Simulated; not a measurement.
Sensitivity of the gradients in WO₃ to the input

Cell: a COD entry, taken as it stands.

Space group P4/ncc:1 (No. 130); a = 5.2885, c = 7.8626 Å.

```
site  Wyckoff  site symmetry       x       y       z
   W       4c            4..  0.5000  0.0000  0.2832
  O5       8f            ..2  0.2251  0.7749  0.2500
 O13       4c            4..  0.5000  0.0000  0.0030
```

One atom of each set is listed.

Reference run. Method: Kohn–Sham DFT, PBE, plane waves and PAW, scalar-relativistic, 420 eV cutoff, Γ-centred 5×5×3 k-points, Fermi–Dirac smearing 0.02 eV.

Problem. The input is changed as follows: `total_charge`: not typed → 1; `scf.convergence.dr2_threshold`: not typed → 1e-06; `hamiltonian.xc`: pbe → revpbe. What happens to V_zz (10²¹ V/m²) and η?

Solution. 

```csv
site,V_zz reference,η reference,V_zz changed,η changed
W,18.82,0.00,16.66,0.00
O5,4.65,0.41,-4.30,0.55
O13,1.24,0.00,0.52,0.00
```

The largest change of V_zz along a kept axis is on W, from 18.82 to 16.66. In per cent, |V_zz| changes by -11 on W (all sites that start above 2, bar those whose gradient vanishes or changes sign or whose main axis turns by over 40°). On O5 the largest principal value lies along another axis in the second run, so the two V_zz can't be compared directly. The changed cell holds a charge of +1 on a uniform background, so it isn't the neutral crystal. It has an odd number of electrons and no spin polarisation, so the extra carrier is shared by both spins and spread out, where a real one carries spin and can localise. The gap no longer holds the Fermi energy in the changed run, so its gradients also hang on the k-mesh and the smearing. SCF iterations: 8 and 8. New warnings: force scf threshold loose, stress scf threshold loose.

On the reference run: The calculated pressure of 7 GPa (PBE) comes largely from the unrelaxed atoms: it is 2.1 GPa once they are relaxed in the same cell. The largest force is 1.1 eV/Å, so the atoms aren't at the calculated equilibrium and relaxing them would move these values. Without spin–orbit coupling the gradients at and beside W can be off by some per cent, at some sites by more.

Cost: 3 timed runs behind this (inputs of 16 atoms) took 8.3 to 32 s of wall time each, on 4 threads of Intel Xeon Platinum 8259CL (Skylake/Cascade Lake). Launch command: `dft run input.yaml --threads 4 --pin off --max-ram 8192MiB --backend cpu --events-out ev --progress --plain --runs-dir out`. The hosts were shared with other jobs. The program was a development build.
